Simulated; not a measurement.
**K₂PdC₂ (P-3m1), stationary points along a deformation path**

All numbers below come from DFT PBE, scalar-relativistic, plane waves, PAW. Settings: plane waves to 420 eV, k-mesh 9×9×6 (Γ-centred), Gaussian smearing 0.05 eV. No spin polarisation. Energies are free energies at this smearing, counted from the undisturbed cell; pressure is positive in compression.

Zero of the scan (as given, not relaxed at this level; it stands at 1.1 GPa, and it needn't be the usual structure):

```
CELL_PARAMETERS angstrom
5.11818 0.00000 0.00000
-2.55909 4.43248 0.00000
0.00000 0.00000 5.25814
ATOMIC_POSITIONS crystal
K 0.66667 0.33333 0.72020
K 0.33333 0.66667 0.27980
Pd 0.00000 0.00000 0.00000
C 0.00000 0.00000 0.62020
C 0.00000 0.00000 0.37980
```

At fixed volume and fractional coordinates, lengths along (0.000, 0.000, 1.000) are scaled against those across it; ρ is that ratio over its starting value. V = 23.857 Å³/atom. Δσ is the stress along the axis less the mean stress across it (compression positive).

| ρ | ΔE (meV/atom) | Δσ (GPa) | space group |
| --- | --- | --- | --- |
| 0.850 | 407.5 | 54.34 | P-3m1 |
| 0.920 | 101.7 | 24.74 | P-3m1 |
| 0.960 | 25.3 | 11.74 | P-3m1 |
| 1.000 | 0.0 | 1.02 | P-3m1 |
| 1.100 | 86.8 | -18.07 | P-3m1 |
| 1.200 | 295.2 | -29.32 | P-3m1 |

Task: How does the stress give the slope of the energy, and where is the energy stationary?

Result: Along the path d ln(length) is 2/3 d ln ρ on the axis and −1/3 d ln ρ across it, so dE/d ln ρ = −(2/3) V Δσ: the energy falls with ρ where Δσ is positive. Δσ vanishes or changes sign between ρ = 1.000 and 1.100, a minimum (near 1.01 by linear interpolation). Pairs of stationary points between two samples would go unseen, and could change a minimum read from distant neighbours into a maximum.

Task: Integrate that slope from ρ = 1 to 1.200 by the trapezoid rule.

Result: With V/N in Å³ and 1 eV/Å³ = 160.2 GPa the slopes at ρ = 1.000, 1.100, 1.200 are -101, 1793, 2911 meV/atom per unit of ln ρ. The steps add 80.6 + 204.7 = 285.3 meV/atom, against 295.2 from the energies; the trapezoid rule misses the curvature of the slope within each step.

Forces appear on the atoms along this scan, and letting them relax would lower the energy and soften the response.

Time and hardware: 6 of the runs behind this (PBE single point; inputs of 5 atoms) needed 7.9 to 8.5 s of wall time each (median 8.1 s), on one thread (processor not recorded). The program was a development build.
